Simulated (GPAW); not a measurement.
Crystal: ZrSe2.

```
CELL_PARAMETERS angstrom
3.79800 0.00000 0.00000
-1.89900 3.28916 0.00000
0.00000 0.00000 6.19200
ATOMIC_POSITIONS crystal
Zr 0.00000 0.00000 0.00000
Se 0.66667 0.33333 0.75000
Se 0.33333 0.66667 0.25000
```

- Program: GPAW 26.7.0
- Task: relaxation of cell and atoms
- Functional: BLYP
- Dispersion: D3(BJ)
- Potentials or basis: PAW data sets generated in the run's folder for this functional
- Cutoff: 600 eV
- Basis: pw
- k mesh: 8 × 8 × 5
- Occupations: fermi-dirac, width 0.05 eV
- Spin: no spin polarisation

At the start: pressure -0.5 GPa; volume 25.78 Å³/atom.

Q: Where does the relaxation end?

A: Over 11 steps the energy falls by 21.8 meV/atom and the volume is 23.98 Å³/atom (-7.0 %); space group P-3m1 (No. 164, to 0.05 Å).

The path:
| step | energy change (eV) | largest force (eV/Å) | pressure (GPa) | volume (Å³) |
| --- | --- | --- | --- | --- |
| 1 | 0.0000 | 0.4495 | -0.47 | 77.35 |
| 2 | -0.0056 | 0.3901 | -0.68 | 77.27 |
| 3 | -0.0328 | 0.0805 | -2.03 | 76.09 |
| 4 | -0.0382 | 0.1237 | -1.93 | 75.49 |
| 5 | -0.0543 | 0.1418 | -0.52 | 72.54 |
| 6 | -0.0572 | 0.0451 | 0.10 | 72.08 |
| 7 | -0.0591 | 0.0483 | 0.49 | 71.95 |
| 8 | -0.0606 | 0.0892 | 0.63 | 71.88 |
| 9 | -0.0637 | 0.1093 | 0.60 | 71.81 |
| 10 | -0.0650 | 0.0624 | 0.30 | 71.86 |
| 11 | -0.0653 | 0.0145 | 0.06 | 71.94 |

Final structure:
```xyz
3
Lattice="3.7567 0.0000 0.0000 -1.8783 3.2534 0.0000 0.0000 0.0000 5.8865" Properties=species:S:1:pos:R:3 pbc="T T T"
Zr    0.0000    0.0000    0.0000
Se    1.8783    1.0845    4.3009
Se    0.0000    2.1689    1.5856
```

Caveat: the real-space grid changes only in steps as the cell moves.

Time and hardware: the BLYP+D3(BJ) cell relaxation behind this (3 atoms in its input) took 5.3 min on one thread of Intel Xeon Platinum 8488C (Sapphire Rapids). The host was shared with other jobs.
